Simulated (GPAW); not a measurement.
# Co4N (Pm-3m) in GPAW: convergence with smearing width (eV)

Aim: find how far smearing width (eV) must go before the results for Co4N settle, at PBE. This setting moves, with any that are tied to it; all else stays.

All numbers are computed with GPAW 26.7.0; they aren't measurements. Logs are shortened: lines on timing, memory, paths and dates and some standing lists are left out, and cuts for length are marked. The log counts tension as positive stress, the text compression.

## (1) The structure

The structure is cubic, space group Pm-3m (No. 221). Conventional cell: a = 3.710 Å, b = 3.710 Å, c = 3.710 Å, α = 90.00°, β = 90.00°, γ = 90.00°. Co (site symmetry m-3m) is surrounded by 12 Co at 2.62 Å. Co (site symmetry 4/mmm) is surrounded by 2 N at 1.85 Å. Around N (site symmetry m-3m) lie 6 Co at 1.85 Å.

The cell comes from a database or a generator and needn't be the stable form of this composition.

## (2) With smearing width (eV) 0.5

Contents of run.py:

```python
from ase.dft.bandgap import bandgap
from ase.io import read, write
from ase.units import GPa
from gpaw import GPAW, PW

atoms = read('Co4N.xyz')
atoms.set_initial_magnetic_moments([2.0, 2.0, 2.0, 2.0, 0.0])

calc = GPAW(mode=PW(800),
            xc='PBE',
            kpts={'size': (6, 6, 6), 'gamma': True},
            occupations={'name': 'methfessel-paxton', 'width': 0.5, 'order': 1},
            nbands=41,
            convergence={'density': 1e-05, 'energy': 1e-05},
            maxiter=100,
            txt='gpaw.txt')
atoms.calc = calc
energy = atoms.get_potential_energy()
forces = atoms.get_forces()
stress = atoms.get_stress()
calc.write('gs.gpw')
write('result.traj', atoms)
print(f'Energy: {energy:.6f} eV')
print('Forces (eV/A):')
print(forces.round(4))
print('Stress (GPa):', (stress / GPa).round(3))
print('Moments:', calc.get_magnetic_moments().round(3))
print('Fermi level:', round(calc.get_fermi_level(), 4), 'eV')
print(f'Gap: {bandgap(calc)[0]:.4f} eV, direct: {bandgap(calc, direct=True)[0]:.4f} eV')
```

Contents of Co4N.xyz:

```xyz
5
Lattice="3.7095306533 0.0000000000 0.0000000000 0.0000000000 3.7095306533 0.0000000000 0.0000000000 0.0000000000 3.7095306533" Properties=species:S:1:pos:R:3 pbc="T T T"
Co     1.8547653266      1.8547653266      1.8547653266
Co     0.0000000000      0.0000000000      1.8547653266
Co     0.0000000000      1.8547653266      0.0000000000
Co     1.8547653266      0.0000000000      0.0000000000
N      0.0000000000      0.0000000000      0.0000000000
```

Potentials or basis: GPAW PAW data sets (gpaw-data 1.2.1), pw.

Run with:

```bash
$ OMP_NUM_THREADS=1 python run.py
```

gpaw.txt:

```text
__  _  _
 | _ |_)|_||  |
 |__||  | ||/\| - 26.7.0

Input parameters:
  mode=PW(ecut=800.0),
  convergence={'density': 1e-05, 'energy': 1e-05},
  kpts=MonkhorstPack(size=(6, 6, 6), gamma=True),
  maxiter=100,
  nbands=41,
  occupations=Occupations(name='methfessel-paxton', width=0.5, order=1),
  xc=XC(name='PBE')

Diagonalizing LCAO Hamiltonian
Converting LCAO to pw mode
   .--------.
  /|        |
 * |        |
 | |        |
 | |  Co    |
 Co.--------.
 |Co       /
 N---Co---*

Atoms  # Å, Bohr magnetons
|   | symbol |        x |        y |        z |    initial magnetic moments |
|---|--------|----------|----------|----------|-----------------------------|
| 0 |     Co | 1.854765 | 1.854765 | 1.854765 | ( 0.0000,  0.0000,  2.0000) |
| 1 |     Co | 0.000000 | 0.000000 | 1.854765 | ( 0.0000,  0.0000,  2.0000) |
| 2 |     Co | 0.000000 | 1.854765 | 0.000000 | ( 0.0000,  0.0000,  2.0000) |
| 3 |     Co | 1.854765 | 0.000000 | 0.000000 | ( 0.0000,  0.0000,  2.0000) |
| 4 |      N | 0.000000 | 0.000000 | 0.000000 | ( 0.0000,  0.0000,  0.0000) |

Unit cell  # Å
| periodic |        x |        y |        z |  lengths |    angles |
|----------|----------|----------|----------|----------|-----------|
|      yes | 3.709531 | 0.000000 | 0.000000 | 3.709531 | 90.000000 |
|      yes | 0.000000 | 3.709531 | 0.000000 | 3.709531 | 90.000000 |
|      yes | 0.000000 | 0.000000 | 3.709531 | 3.709531 | 90.000000 |

Number of symmetries: 48
Symmetry operations  # r_c * U_cc + t_c -> r_c
|    | kind |            matrix            |
|----|------|------------------------------|
|  0 |  E   |  1, 0, 0,  0, 1, 0,  0, 0, 1 |
|  1 |  σ   |  1, 0, 0,  0, 1, 0,  0, 0,-1 |
|  2 |  σ   |  1, 0, 0,  0, 0, 1,  0, 1, 0 |
|  3 |  C4  |  1, 0, 0,  0, 0, 1,  0,-1, 0 |
|  4 |  C4  |  1, 0, 0,  0, 0,-1,  0, 1, 0 |
|  5 |  σ   |  1, 0, 0,  0, 0,-1,  0,-1, 0 |
|  6 |  σ   |  1, 0, 0,  0,-1, 0,  0, 0, 1 |
|  7 |  C2  |  1, 0, 0,  0,-1, 0,  0, 0,-1 |
|  8 |  σ   |  0, 1, 0,  1, 0, 0,  0, 0, 1 |
|  9 |  C2  |  0, 1, 0,  1, 0, 0,  0, 0,-1 |
| 10 |  C3  |  0, 1, 0,  0, 0, 1,  1, 0, 0 |
| 11 |  S6  |  0, 1, 0,  0, 0, 1, -1, 0, 0 |
| 12 |  S6  |  0, 1, 0,  0, 0,-1,  1, 0, 0 |
| 13 |  C3  |  0, 1, 0,  0, 0,-1, -1, 0, 0 |
| 14 |  C4  |  0, 1, 0, -1, 0, 0,  0, 0, 1 |
| 15 |  S4  |  0, 1, 0, -1, 0, 0,  0, 0,-1 |
| 16 |  C3  |  0, 0, 1,  1, 0, 0,  0, 1, 0 |
| 17 |  S6  |  0, 0, 1,  1, 0, 0,  0,-1, 0 |
| 18 |  σ   |  0, 0, 1,  0, 1, 0,  1, 0, 0 |
| 19 |  C4  |  0, 0, 1,  0, 1, 0, -1, 0, 0 |
| 20 |  C2  |  0, 0, 1,  0,-1, 0,  1, 0, 0 |
| 21 |  S4  |  0, 0, 1,  0,-1, 0, -1, 0, 0 |
| 22 |  S6  |  0, 0, 1, -1, 0, 0,  0, 1, 0 |
| 23 |  C3  |  0, 0, 1, -1, 0, 0,  0,-1, 0 |
| 24 |  S6  |  0, 0,-1,  1, 0, 0,  0, 1, 0 |
| 25 |  C3  |  0, 0,-1,  1, 0, 0,  0,-1, 0 |
| 26 |  C4  |  0, 0,-1,  0, 1, 0,  1, 0, 0 |
| 27 |  σ   |  0, 0,-1,  0, 1, 0, -1, 0, 0 |
| 28 |  S4  |  0, 0,-1,  0,-1, 0,  1, 0, 0 |
| 29 |  C2  |  0, 0,-1,  0,-1, 0, -1, 0, 0 |
| 30 |  C3  |  0, 0,-1, -1, 0, 0,  0, 1, 0 |
| 31 |  S6  |  0, 0,-1, -1, 0, 0,  0,-1, 0 |
| 32 |  C4  |  0,-1, 0,  1, 0, 0,  0, 0, 1 |
[... 122 lines left out ...]
  Maximum mixing coefficient: 0.75
  Old densities: 10
  SVD Regularization: 0.005
  Good broyden scale: 1.0
  Trust region scale: 1.0
  Backstep threshold: 4.0
  History deletion threshold: 6.0
  Fourier metric: weight=20.0, sigma=0.015

occupation numbers:
  Methfessel-Paxton:
    width: 0.5000  # eV
    order: 1

poisson solver:
  ecut: 6400.0  # eV

xc functional:
  name: PBE with 2 nearest neighbor stencil

convergence criteria:
- Maximum integral of absolute [dens]ity change: 1e-05 electrons / valence electron
- Maximum [total energy] change in last 3 cyles: 1e-05 eV / valence electron
- Maximum integral of absolute [eigenst]ate change: 4e-08 eV^2 / valence electron
maximum number of iterations: 100

SCF iterations
|iter     | |      energy | eigst |  dens |  magmom |
|---------|-|-------------|-------|-------|---------|
|iter:   1| |  -41.233291 | +0.60 |       |  +8.0105|
|iter:   2| |  -41.238968 | -1.59 | -1.11 |  +7.9471|
|iter:   3| |  -42.801251 | -1.44 | -1.13 |  +7.5612|
|iter:   4| |  -40.939611 | -1.93 | -0.84 |  +7.5453|
|iter:   5| |  -40.957849 | -2.98 | -1.16 |  +7.2702|
|iter:   6| |  -41.034221 | -3.13 | -1.46 |  +6.8534|
|iter:   7| |  -41.060993 | -3.13 | -1.46 |  +6.4230|
|iter:   8| |  -41.062760 | -4.15 | -2.22 |  +6.3322|
|iter:   9| |  -41.063578 | -4.68 | -2.34 |  +6.3065|
|iter:  10| |  -41.063811 | -5.35 | -2.93 |  +6.3185|
|iter:  11| |  -41.063863c| -6.55 | -3.38 |  +6.3237|
|iter:  12| |  -41.064004c| -6.40 | -3.82 |  +6.3258|
|iter:  13| |  -41.064033c| -7.44c| -4.17 |  +6.3250|
|iter:  14| |  -41.064052c| -8.09c| -4.40 |  +6.3243|
|iter:  15| |  -41.064057c| -8.00c| -4.87 |  +6.3240|
|iter:  16| |  -41.064056c| -8.66c| -5.34c|  +6.3239|

Converged in 16 steps
Energy contributions relative to reference atoms: (reference = -153092.561127)

Energy contributions:
  Kinetic:          58.479103
  Coulomb:         -49.613597
  Zero:             -0.163894
  External:          0.000000
  Xc:              -49.759604
  Entropy:          -0.009097
  Spinorbit:         0.000000
  ----------------------------
  Free energy:     -41.067089
  Extrapolated:    -41.064056

dipole moment: (-29.174892, -29.174892, -29.174892)  # |e|*Ang

Total magnetic moment: (0.000000, 0.000000, 6.323921)

Local magnetic moments
|        x |        y |        z |
|----------|----------|----------|
| 0.000000 | 0.000000 | 1.941030 |  # Co   0
| 0.000000 | 0.000000 | 1.469893 |  # Co   1
| 0.000000 | 0.000000 | 1.469893 |  # Co   2
| 0.000000 | 0.000000 | 1.469893 |  # Co   3
| 0.000000 | 0.000000 | 0.055624 |  # N    4

Fermi level: 10.598
Eigenvalues  # (at kpt = [0.000, 0.000, 0.000])
| band index |      eig [eV] | occ [0-1] |      eig [eV] | occ [0-1] |
|------------|---------------|-----------|---------------|-----------|
|          0 |        -7.490 |     1.000 |        -7.276 |     1.000 |
|        ... |               |           |               |           |
|         12 |         7.711 |     1.000 |         9.257 |     1.000 |
|         13 |         8.455 |     1.000 |         9.724 |     1.017 |
|         14 |         8.455 |     1.000 |         9.724 |     1.017 |
|         15 |         9.169 |     1.000 |        11.151 |    -0.033 |
|         16 |         9.169 |     1.000 |        11.151 |    -0.033 |
|         17 |         9.293 |     1.001 |        11.151 |    -0.033 |
|         18 |         9.293 |     1.001 |        11.173 |    -0.034 |
|         19 |         9.293 |     1.001 |        11.173 |    -0.034 |
|         20 |         9.541 |     1.005 |        11.253 |    -0.034 |
|         21 |         9.741 |     1.018 |        11.507 |    -0.014 |
|         22 |         9.741 |     1.018 |        11.507 |    -0.014 |
|         23 |         9.741 |     1.018 |        11.507 |    -0.014 |
|         24 |        12.547 |    -0.000 |        13.619 |    -0.000 |
|         25 |        15.351 |    -0.000 |        15.432 |    -0.000 |
|         26 |        15.351 |    -0.000 |        15.432 |    -0.000 |
|        ... |               |           |               |           |
|         40 |        29.875 |     0.000 |        30.222 |     0.000 |

No gap
No difference between direct/indirect transitions

Forces  # eV/Ang
|        x |        y |        z |
|----------|----------|----------|
| -0.00000 | -0.00000 | -0.00000 |  # Co   0
| -0.00000 | -0.00000 |  0.00000 |  # Co   1
|  0.00000 |  0.00000 |  0.00000 |  # Co   2
|  0.00000 |  0.00000 |  0.00000 |  # Co   3
| -0.00000 | -0.00000 | -0.00000 |  # N    4

Stress tensor  # eV/Ang^3
|         x |         y |         z |
|-----------|-----------|-----------|
| -0.024570 |  0.000000 |  0.000000 |
|  0.000000 | -0.024570 |  0.000000 |
|  0.000000 |  0.000000 | -0.024570 |

# Writing to gs.gpw (mode='')
```

Wall time 1.9 min (1 thread of Arm Neoverse V1, shared host); peak memory 0.25 GiB.

Results:

```
Free energy            : -41.0671 eV
Pressure               : 3.9 GPa
Band gap on the k mesh : none (metal or under the smearing width)
Net moment             : 6.32 μB per cell
Site moments           : Co +1.94, +1.47; N +0.06 μB
```

## (3) With smearing width (eV) 0.3

Changes to run.py since step 2:

```diff
@@ -11,3 +11,3 @@
             kpts={'size': (6, 6, 6), 'gamma': True},
-            occupations={'name': 'methfessel-paxton', 'width': 0.5, 'order': 1},
+            occupations={'name': 'methfessel-paxton', 'width': 0.3, 'order': 1},
             nbands=41,
```

Co4N.xyz is that of step 2.

Potentials or basis: GPAW PAW data sets (gpaw-data 1.2.1), pw.

Run with:

```bash
$ OMP_NUM_THREADS=1 python run.py
```

Run time: 1.8 min. Hardware: 1 thread of Arm Neoverse V1, shared host; peak memory 0.25 GiB.

Results:

* Free energy: -41.0572 eV
* Pressure: 3.9 GPa
* Band gap on the k mesh: none (metal or under the smearing width)
* Net moment: 6.27 μB per cell
* Site moments: Co +1.93, +1.46; N +0.05 μB

## (4) With smearing width (eV) 0.2

Changes to run.py since step 3:

```diff
@@ -11,3 +11,3 @@
             kpts={'size': (6, 6, 6), 'gamma': True},
-            occupations={'name': 'methfessel-paxton', 'width': 0.3, 'order': 1},
+            occupations={'name': 'methfessel-paxton', 'width': 0.2, 'order': 1},
             nbands=41,
```

Co4N.xyz is that of step 3.

Run with:

```bash
$ OMP_NUM_THREADS=1 python run.py
```

It took 1.9 min on 1 thread of Arm Neoverse V1, shared host; peak memory 0.25 GiB.

The run converged. Its results:

- Free energy: -41.0509 eV
- Pressure: 3.8 GPa
- Band gap on the k mesh: none (metal or under the smearing width)
- Net moment: 6.24 μB per cell
- Site moments: Co +1.93, +1.45; N +0.05 μB

## (5) With smearing width (eV) 0.15

Changes to run.py since step 4:

```diff
@@ -11,3 +11,3 @@
             kpts={'size': (6, 6, 6), 'gamma': True},
-            occupations={'name': 'methfessel-paxton', 'width': 0.2, 'order': 1},
+            occupations={'name': 'methfessel-paxton', 'width': 0.15, 'order': 1},
             nbands=41,
```

Co4N.xyz is that of step 4.

Run with:

```bash
$ OMP_NUM_THREADS=1 python run.py
```

Wall time 1.9 min (1 thread of Arm Neoverse V1, shared host); peak memory 0.25 GiB.

It converged, with:

```
Free energy            : -41.0498 eV
Pressure               : 3.7 GPa
Band gap on the k mesh : none (metal or under the smearing width)
Net moment             : 6.22 μB per cell
Site moments           : Co +1.92, +1.45; N +0.05 μB
```

## (6) With smearing width (eV) 0.1

Changes to run.py since step 5:

```diff
@@ -11,3 +11,3 @@
             kpts={'size': (6, 6, 6), 'gamma': True},
-            occupations={'name': 'methfessel-paxton', 'width': 0.15, 'order': 1},
+            occupations={'name': 'methfessel-paxton', 'width': 0.1, 'order': 1},
             nbands=41,
```

Co4N.xyz is that of step 5.

Potentials or basis: GPAW PAW data sets (gpaw-data 1.2.1), pw.

Run with:

```bash
$ OMP_NUM_THREADS=1 python run.py
```

Wall time 1.9 min (1 thread of Arm Neoverse V1, shared host); peak memory 0.25 GiB.

It converged, with:

```yaml
Free_energy: -41.0504 eV
Pressure: 3.6 GPa
Band_gap_on_the_k_mesh: none (metal or under the smearing width)
Net_moment: 6.21 μB per cell
Site_moments: Co +1.93, +1.44; N +0.05 μB
```

## (7) With smearing width (eV) 0.05

Changes to run.py since step 6:

```diff
@@ -11,3 +11,3 @@
             kpts={'size': (6, 6, 6), 'gamma': True},
-            occupations={'name': 'methfessel-paxton', 'width': 0.1, 'order': 1},
+            occupations={'name': 'methfessel-paxton', 'width': 0.05, 'order': 1},
             nbands=41,
```

Co4N.xyz is that of step 6.

Run with:

```bash
$ OMP_NUM_THREADS=1 python run.py
```

Wall time 1.9 min (1 thread of Arm Neoverse V1, shared host); peak memory 0.26 GiB.

The run converged. Its results:

* Free energy: -41.0505 eV
* Pressure: 3.7 GPa
* Band gap on the k mesh: none (metal or under the smearing width)
* Net moment: 6.24 μB per cell
* Site moments: Co +1.93, +1.45; N +0.05 μB

## (8) With smearing width (eV) 0.025

Changes to run.py since step 7:

```diff
@@ -11,3 +11,3 @@
             kpts={'size': (6, 6, 6), 'gamma': True},
-            occupations={'name': 'methfessel-paxton', 'width': 0.05, 'order': 1},
+            occupations={'name': 'methfessel-paxton', 'width': 0.025, 'order': 1},
             nbands=41,
```

Co4N.xyz is that of step 7.

Run with:

```bash
$ OMP_NUM_THREADS=1 python run.py
```

Wall time 2 min (1 thread of Arm Neoverse V1, shared host); peak memory 0.26 GiB.

Results (log left out):

- Free energy: -41.0499 eV
- Pressure: 3.8 GPa
- Band gap on the k mesh: none (metal or under the smearing width)
- Net moment: 6.24 μB per cell
- Site moments: Co +1.93, +1.45; N +0.05 μB

## (9) With smearing width (eV) 0.01

Changes to run.py since step 8:

```diff
@@ -11,3 +11,3 @@
             kpts={'size': (6, 6, 6), 'gamma': True},
-            occupations={'name': 'methfessel-paxton', 'width': 0.025, 'order': 1},
+            occupations={'name': 'methfessel-paxton', 'width': 0.01, 'order': 1},
             nbands=41,
```

Co4N.xyz is that of step 8.

Potentials or basis: GPAW PAW data sets (gpaw-data 1.2.1), pw.

Run with:

```bash
$ OMP_NUM_THREADS=1 python run.py
```

It took 1.9 min on 1 thread of Arm Neoverse V1, shared host; peak memory 0.26 GiB.

Results (log left out):

```
Free energy            : -41.0498 eV
Pressure               : 3.7 GPa
Band gap on the k mesh : none (metal or under the smearing width)
Net moment             : 6.24 μB per cell
Site moments           : Co +1.93, +1.45; N +0.05 μB
```

## (10) The series at a glance

| smearing width (eV) | energy less the tightest run, at zero smearing (meV/atom) | pressure (GPa) | largest site moment (μB) | SCF cycles | CPU time (s) | peak memory (GiB) |
| --- | --- | --- | --- | --- | --- | --- |
| 0.5 | -2.86 | 3.94 | 1.94 | 16 | 110 | 0.25 |
| 0.3 | -0.04 | 3.88 | 1.93 | 16 | 110 | 0.25 |
| 0.2 | 0.33 | 3.76 | 1.93 | 17 | 110 | 0.25 |
| 0.15 | 0.03 | 3.67 | 1.92 | 17 | 110 | 0.25 |
| 0.1 | -0.26 | 3.63 | 1.93 | 16 | 110 | 0.25 |
| 0.05 | -0.09 | 3.74 | 1.93 | 16 | 110 | 0.26 |
| 0.025 | -0.01 | 3.75 | 1.93 | 18 | 120 | 0.26 |
| 0.01 | 0.00 | 3.73 | 1.93 | 17 | 120 | 0.26 |

Against the tightest run, the energy stays within 1 meV/atom from 0.3 on; the pressure stays within 0.1 GPa from 0.2 on; the largest site moment stays within 0.02 μB from 0.5 on. Narrower smearing needs a denser k mesh, so at a fixed mesh the narrowest width isn't the most accurate. The tightest run that finished is the yardstick and may itself not be fully converged.

Caveats: this smearing can pin the Fermi level at a band edge.
